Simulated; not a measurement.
LaB2Rh3:

```xyz
6
Lattice="5.4830 0.0000 0.0000 -2.7415 4.7484 0.0000 0.0000 0.0000 3.1410" Properties=species:S:1:pos:R:3 pbc="T T T"
La    0.0000    0.0000    0.0000
Rh   -1.3707    2.3742    1.5705
Rh    1.3707    2.3742    1.5705
Rh    2.7415    0.0000    1.5705
B     2.7415    1.5828    0.0000
B     0.0000    3.1656    0.0000
```

| Item | Value |
| --- | --- |
| Program | unnamed code |
| Task | relaxation of cell and atoms |
| Functional | PBEsol |
| Potentials or basis | built-in PAW |
| Cutoff | 420 eV (not typed: the program's choice for these potentials) |
| k mesh | 6 × 6 × 9 |
| Occupations | fermi-dirac, width 0.05 eV |
| Spin | no spin polarisation |

At the start: volume 13.63 Å³/atom.

Task: How do energy, volume and symmetry change on relaxing?

Result: It ends after 6 steps and the volume is 13.35 Å³/atom (-2.1 %); space group P6/mmm (No. 191, to 0.05 Å).

The path:
```csv
step,energy change (eV),largest force (eV/Å),volume (Å³)
1,0.0000,0.0000,81.78
2,-0.0144,0.0000,79.29
3,-0.0236,0.0000,80.20
4,-0.0245,0.0000,80.18
5,-0.0252,0.0000,80.07
6,-0.0242,0.0000,80.07
```

Final structure:
```
La Rh B
1.0
     5.46717    0.00000    0.00000
    -2.73359    4.73471    0.00000
     0.00000    0.00000    3.09331
La Rh B
1 3 2
Direct
  0.00000 0.00000 0.00000
  0.00000 0.50000 0.50000
  0.50000 0.50000 0.50000
  0.50000 0.00000 0.50000
  0.66667 0.33333 0.00000
  0.33333 0.66667 0.00000
```

Caveat: the plane-wave basis is chosen anew once the cell has moved, so the energies of steps on either side of that aren't comparable; the PAW data sets come from PBE, with cores solved anew for the run's functional, which leaves a small shift of forces and pressure.

Time and hardware: a run of the PBEsol cell relaxation behind this (6 atoms in its input) needed 28 s of wall time on one thread of Intel Xeon at 2.3 GHz, with a peak memory of 0.47 GiB. The command was `dft run input.yaml --threads 1 --pin off --max-ram 3584MiB --backend cpu --events-out ev --progress --plain --runs-dir out`. The host was shared with other jobs. The program was a development build.
